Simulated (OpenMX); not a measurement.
Write an ASE script for OpenMX 3.8.5 that does the following.

```
Task                : single point
Functional          : PBE
Potentials or basis : OpenMX 2013 PBE set, As7.0-s3p2d2, Al7.0-s2p2d1, grid cutoff 500 Ry
k mesh              : 7 × 7 × 7
Occupations         : fermi-dirac, width 0.05 eV
Spin                : no spin polarisation
Mixing scheme       : rmm-diisk
SCF threshold       : 1e-08 Ha
Solver              : band
Max SCF cycles      : 100
```

The structure of AlAs lies in AlAs.xyz:

```xyz
2
Lattice="0.0000000000 2.6484560000 2.6484560000 2.6484560000 0.0000000000 2.6484560000 2.6484560000 2.6484560000 0.0000000000" Properties=species:S:1:pos:R:3 pbc="T T T"
As     0.0000000000      0.0000000000      0.0000000000
Al     2.6484560000      2.6484560000      2.6484560000
```

Measurements of this composition are mostly on another form, of space group No. 216.

The input as run:

run.py

```python
from ase.io import read
from ase.calculators.openmx import OpenMX

atoms = read('AlAs.xyz')

def calculator():
    omx = OpenMX(
        label='AlAs',
        command='openmx',
        nohup=True,
        xc='GGA-PBE',
        kpts=(7, 7, 7),
        system_currentdirectory='./',
        data_path='./DFT_DATA13',
        level_of_fileout=0,
        definition_of_atomic_species=[['As', 'As7.0-s3p2d2', 'As_PBE13'], ['Al', 'Al7.0-s2p2d1', 'Al_PBE13']],
        atoms_speciesandcoordinates_unit='Ang',
        atoms_speciesandcoordinates=[['1', 'As', '0', '0', '0', 7.5, 7.5], ['2', 'Al', '0', '0', '0', 1.5, 1.5]],
        scf_spinpolarization='off',
        scf_electronictemperature=580.226,
        scf_energycutoff=500.0,
        scf_maxiter=100,
        scf_eigenvaluesolver='band',
        scf_mixing_type='rmm-diisk',
        scf_init_mixing_weight=0.05,
        scf_min_mixing_weight=0.001,
        scf_max_mixing_weight=0.3,
        scf_mixing_history=25,
        scf_mixing_startpulay=8,
        scf_criterion=1e-08,
    )
    return omx

atoms.calc = calculator()
print('stress_eV_A3', atoms.get_stress().round(8).tolist())
print('forces_eV_A', atoms.get_forces().round(6).tolist())
print('energy_eV', round(atoms.get_potential_energy(), 6))
```

Potentials or basis: OpenMX 2013 PBE set, As7.0-s3p2d2, Al7.0-s2p2d1, grid cutoff 500 Ry.

The run is started by

```console
$ python run.py > run.log
```

Results of the run:

```yaml
Pressure: 0.7 GPa
Band_gap_on_the_k_mesh: none (metal or under the smearing width)
Mulliken_charges: As -0.77; Al +0.77 e
```

Caveat: Mulliken charges move with the basis; the basis of atomic orbitals isn't converged, which shifts pressures, moduli and gaps.

Run time: 120 s on 1 thread of Intel(R) Xeon(R) 6975P-C (Granite Rapids), on a shared host, peak memory 0.74 GiB.
